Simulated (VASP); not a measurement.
## HCl under changes of volume

One of the cells (19.592 Å³/atom); the others are scaled copies at fixed shape and fractional positions:

```
Cl H
1.0
     0.00000    2.69272    2.87391
     2.53166    0.00000    2.87391
     2.53166    2.69272    0.00000
Cl H
1 1
Direct
  0.50000 0.50000 0.50000
  0.00000 0.00000 0.00000
```

| Property | Result |
| --- | --- |
| Program | VASP 6.6.1 |
| Functional | PBE |
| Potentials or basis | VASP PAW PBE potentials, release 64 (Cl, H) |
| Cutoff | 520 eV |
| k mesh | 9 × 9 × 9 |
| Occupations | fermi-dirac, width 0.05 eV |
| Spin | no spin polarisation |

```tsv
volume (Å³/atom)	energy over the lowest point (meV/atom)	pressure (GPa)
18.055	0.00	-9.4
18.439	22.24	-9.3
18.823	44.43	-9.3
19.592	88.47	-9.2
19.976	110.26	-9.1
20.360	?	?
```

Task: What does the run at 20.360 Å³/atom give?

Result: Energy over the lowest point 131.84 meV/atom; pressure -9.0 GPa.

Worked out: A Birch-Murnaghan fit of order 3 (a polynomial in V^(-2/3)) to the other rows has no minimum within the range. It gives 131.87 meV/atom at 20.360 Å³/atom, against the run's 131.84, and -dE/dV = -9.0 GPa, against -9.0.

Energies are extrapolated to zero smearing.

Cost: 5 timed runs behind this (PBE equation of state; inputs of 2 atoms) took 43 to 48 s of wall time each (median 44 s), on one MPI rank of Intel Xeon Platinum 8488C (Sapphire Rapids). Launch command: `mpirun -np 1 vasp_std > vasp.out`. The hosts were shared with other jobs.
